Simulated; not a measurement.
Runs of the program on NbC (Niobocarbide). Symmetry: Fm-3m, No. 225, cubic system. Conventional cell: a = 4.469 Å, b = 4.469 Å, c = 4.469 Å, α = 90.00°, β = 90.00°, γ = 90.00°. Nb (site symmetry m-3m) is surrounded by 6 C at 2.23 Å. Around C (site symmetry m-3m) lie 6 Nb at 2.23 Å.

| task | level | k mesh | points for each segment of the path | mesh quality | gap on the mesh (eV) | pressure (GPa) | V0 of scaled cells (Å³/atom) | B0 (GPa) |
| --- | --- | --- | --- | --- | --- | --- | --- | --- |
| band structure | HSE06 | 8 × 8 × 8 | 4 | not flagged | none | (a) | - | - |
| equation of state | HSE06 | 6 × 6 × 6 | - | coarse | - | - | 11.02 | 330 |
| single point | PBE0 | 8 × 8 × 8 | - | not flagged | none | -3.6 | - | - |
| equation of state | PBE0 | 6 × 6 × 6 | - | coarse | - | - | 11.02 | 332 |

Alike in all rows: potentials or basis built-in PAW; no spin polarisation; cell as given; cutoff (eV) 420; smearing fermi-dirac 0.05 eV.

**Question.** Fill in the values left out.

**Answer.** (a) -3.5.

Caveats: some runs use coarse meshes; the PAW data sets come from PBE, with cores solved anew for the run's functional, which leaves a small shift of forces and pressure (some runs); the thresholds are loose for stress (some runs); the PAW data sets were made with another functional, which shifts forces and pressure a little (some runs).

A k mesh can miss the band edges, and the runs leave out spin-orbit coupling on Nb.

A gap of «none» marks a metal or a gap under the smearing width.

Time and hardware: 4 timed runs behind this (inputs of 2 atoms) needed 17 s to 2.1 min of wall time each, on 2 threads of AMD EPYC 7R13 (Zen 3), plus one NVIDIA H100 GPU for 2 of the runs. Of these: PBE0 single point, 17 s on one NVIDIA H100 GPU, with 2 threads; PBE0 equation of state, 2.1 min on 2 threads. This isn't a like-for-like benchmark. The hosts were shared, and the program was a development build.
